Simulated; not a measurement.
## Nb2WSe6: tuning ndim

Input of the first run (ndim 2); the others differ in this setting and in those tied to it:

The input input.yaml:

```yaml
crystal:
  lattice:
    - [3.3963738573, 0.0, 0.0]
    - [-1.6981869286, 2.9413460412, 0.0]
    - [0.0, 0.0, 31.8967421902]
  atoms:
    - { symbol: Se, position: [0.66666667, 0.33333334, 0.2351337311] }
    - { symbol: Nb, position: [0.0, 0.0, 0.2889985924] }
    - { symbol: Se, position: [0.66666667, 0.33333334, 0.3428634537] }
    - { symbol: Se, position: [0.0, 0.0, 0.4481573762] }
    - { symbol: W, position: [0.66666667, 0.33333334, 0.5] }
    - { symbol: Se, position: [0.0, 0.0, 0.5518426238] }
    - { symbol: Se, position: [0.66666667, 0.33333334, 0.6571365463] }
    - { symbol: Nb, position: [0.0, 0.0, 0.7110014076] }
    - { symbol: Se, position: [0.66666667, 0.33333334, 0.7648662689] }
hamiltonian:
  xc: pbe
  pseudopotentials: { kind: paw, source: jth }
kpoints:
  mp_grid: { grid: [7, 7, 1] }
scf:
  occupations: { method: gaussian, width: 0.1 }
  mixing: { ndim: 2 }
output:
  forces: true
  eigenvalues: true
```

Potentials or basis: JTH PAW.

The run is started by

```console
$ dft run input.yaml --threads 16 --pin off --max-ram 65536MiB --backend cpu --events-out ev --progress --plain --runs-dir out
```

Hardware: 16 threads of Arm Neoverse N1.

| ndim | energy less the last converged row (meV/atom) | SCF cycles | wall time (s) | peak memory (GiB) |
| --- | --- | --- | --- | --- |
| 1 | timed out after 90 s | - | - | - |
| 2 | 0.00 | 19 | 13 | 3.7 |
| 4 | 0.00 | 12 | 8.9 | 3.7 |
| 8 | 0.00 | 11 | 8.2 | 3.8 |
| 12 | 0.00 | 11 | 8.2 | 3.7 |
| 20 | 0.00 | 11 | 8.2 | 3.7 |

Fastest here: 20 (8.2 s), level within noise with 4, 8, 12; slowest of those that converged: 2 (13 s). These are single runs, one after another on one machine, so differences under about a fifth mean little.

Spin-orbit coupling is left out, which matters for the levels of W.
